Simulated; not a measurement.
ZrTi: pressure against volume

ZrTi, P4/mmm, a = 3.104 Å, c = 4.215 Å. The structure is a Materials Project entry; whether it is the stable form wasn't checked. The program: PBE, PAW, 420 eV, Γ-centred 14×14×10 mesh on 2 atoms, Gaussian smearing 0.10 eV; no spin polarisation. Shape and atoms are relaxed at each volume; pressure is positive in compression.

```
V (Å³/atom) P (GPa)
     17.872        ?
     18.481    10.68
     19.090     6.65
     19.700     3.11
     20.309     0.00
     20.918    -2.73
     21.528    -5.12
     22.340    -7.84
```

Question: Take V0 = 20.309 Å³/atom, fit the third-order Birch–Murnaghan form to the other rows, and predict the missing pressure.

Answer: With the Eulerian strain f = ½[(V0/V)^(2/3) − 1] and y = P/[3f(1 + 2f)^(5/2)], the form is the line y = B0 + 1.5 B0 (B0′ − 4) f. Rows (f, y): 0.03245, 93.7; 0.02106, 94.9; 0.01025, 96.1; -0.00975, 98.0; -0.01906, 98.7; -0.03078, 99.5. Means f = 0.0006950, y = 96.817; Σ(Δf)² = 0.003004, ΣΔfΔy = -0.2789; the slope is their ratio. y = 96.88 − 92.82 f GPa, so B0 = 96.9 GPa and B0′ = 4 + 2 × (-92.82)/(3 × 96.88) = 3.36. At V = 17.872, f = 0.04448, y = 92.75 and P = 15.32 GPa. The run gave 15.28 GPa, so the fit is 0.04 GPa too high, a small miss on the scale of the series.

Wall time of the runs with 2 atoms in the input, where recorded: PBE fixed-volume relaxation (7 runs), 14 to 23 s each; PBE cell relaxation, 39 s. They ran on one thread of Arm Neoverse V2. Each time covers all that its run computed. The hosts were shared, so the times are rough. The program was a development build.
